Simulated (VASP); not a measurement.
A run of VASP 6.6.1:

File INCAR:

```
SYSTEM = GaAs
PREC     = Accurate       ! precision mode
ENCUT    = 520            ! plane-wave cutoff, eV
EDIFF    = 1E-6           ! SCF threshold, eV
ISMEAR   = 0              ! smearing method
SIGMA    = 0.1            ! smearing width, eV
LREAL    = .False.        ! projectors in reciprocal space
LASPH    = .True.         ! aspherical terms in the spheres
NELM     = 100            ! most SCF steps
ALGO     = Normal         ! electronic algorithm
ISIF     = 2              ! what is computed and relaxed
LWAVE    = .False.        ! write WAVECAR
LCHARG   = .False.        ! write CHGCAR
GGA      = PS             ! functional
NBANDS   = 26             ! bands
```

The input KPOINTS:

```
Automatic mesh
0
Gamma
  12 12 6
  0 0 0
```

File POSCAR:

```
GaAs
1.0
    3.9935904400      0.0000000000      0.0000000000
   -1.9967952200      3.4585507800      0.0000000000
    0.0000000000      0.0000000000      6.5861091900
Ga As
2 2
Direct
    0.3333333300      0.6666666700      0.9999841000
    0.6666666700      0.3333333300      0.4999841000
    0.3333333300      0.6666666700      0.3740159000
    0.6666666700      0.3333333300      0.8740159000
```

Potentials or basis: VASP PAW PBE potentials, release 64 (Ga_d, As).

The run is started by

```console
$ cat potpaw_PBE.64/Ga_d/POTCAR potpaw_PBE.64/As/POTCAR > POTCAR
$ mpirun -np 1 vasp_std > vasp.out
```

Hardware: 1 thread of Intel(R) Xeon(R) 6975P-C (Granite Rapids), with other jobs on the host.

Problem. Estimate the wall time of this run.

Solution. It took 69 s on 1 thread of Intel(R) Xeon(R) 6975P-C (Granite Rapids) (shared host), peak memory 0.29 GiB. Counts: scf iterations 13, k points 76.
